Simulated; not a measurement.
A 2-atom cell of TlF started from a crystallographic database, relaxed with r2SCAN+rVV10, was run under altered settings. All numbers are computed, without spin polarisation but where a row says otherwise.

```xyz
2
Lattice="0.0000 2.7564 2.7565 2.7561 0.0000 2.7565 2.7561 2.7564 0.0000" Properties=species:S:1:pos:R:3 pbc="T T T"
Tl    0.0000    0.0000    0.0000
F     2.7561    2.7564    2.7565
```

The base run's other keys:
```yaml
kpoints:
  mp_grid: { grid: [4, 4, 4] }
hamiltonian:
  xc: hse06
scf:
  occupations: { method: fixed }
  n_extra_bands: 4
```

It takes 11 iterations with 869 plane waves at 420 eV and 18 k points, and leaves a mean stress of +3.07 GPa. The gap over this mesh is 2.861 eV.

Outcomes, with energy and stress as changes against the base:
```tsv
setting	outcome	ΔF (meV/atom)	Δ mean stress (GPa)	gap on the mesh (eV)	iterations
PBE hybrid, exx coeff 0.75, omega 0.3 1/Å	converged	–	-1.0	4.150	19
PBE hybrid, exx coeff 0.5, omega 0.3 1/Å	converged	–	-0.5	3.417	17
scf.exx.q_mesh: [3, 3, 3]	refused	–	–	–	–
scf.exx.max_outer_iter: 2	converged	0.0	0.0	2.861	15
accuracy: high	converged	0.0	0.0	2.861	11
basis.ecutwfc: 500	converged	-1.4	0.0	2.861	11
```
A dash marks a value that wasn't obtained or can't be compared. Stress is positive in compression.

- PBE hybrid, exx coeff 0.75, omega 0.3 1/Å. That is 75 % exact exchange, screened with ω = 0.3 1/Å, against HSE06's 25 % screened at 0.208 1/Å. The mean stress moves by -1.0 GPa and the gap on the mesh by +1.288 eV (to 4.150). Totals of different functionals aren't comparable.
- PBE hybrid, exx coeff 0.5, omega 0.3 1/Å. That is 50 % exact exchange, screened with ω = 0.3 1/Å, against HSE06's 25 % screened at 0.208 1/Å. The mean stress moves by -0.5 GPa and the gap on the mesh by +0.555 eV (to 3.417). Totals of different functionals aren't comparable.
- scf.exx.q_mesh: [3, 3, 3]. The program doesn't start. Error: invalid value for `scf.exx.q_mesh`: must divide elementwise kpoints.mp_grid.grid
- basis.ecutwfc: 500. 1067 plane waves in place of 869. The free energy moves by -1.4 meV an atom, the mean stress by 0.0 GPa and the gap on the mesh by -0.001 eV (to 2.861). The base cutoff was converged to that degree.

Within 1 meV an atom, 0.1 GPa and 0.005 eV of the base stay: scf.exx.max_outer_iter: 2; accuracy: high.

Spin-orbit coupling is left out; in compounds of Pb, Bi, Tl or Hg it can lower a gap by up to about 1 eV, split its edges or invert the bands.

The program warns that its thresholds are loose for a hybrid's stress.

The meshes of the hybrids are coarse, so their gaps aren't converged to the digits shown.

Cost: 6 of the runs behind this (inputs of 2 atoms) needed 5.4 to 7.3 s of wall time each (median 6 s), on 4 threads (processor not recorded). For example: HSE06 single point, 5.5 s. Launch command: `dft run input.yaml --threads 4 --pin off --max-ram 3686MiB --backend cpu --events-out ev --progress --plain --runs-dir out`. The program was a development build.
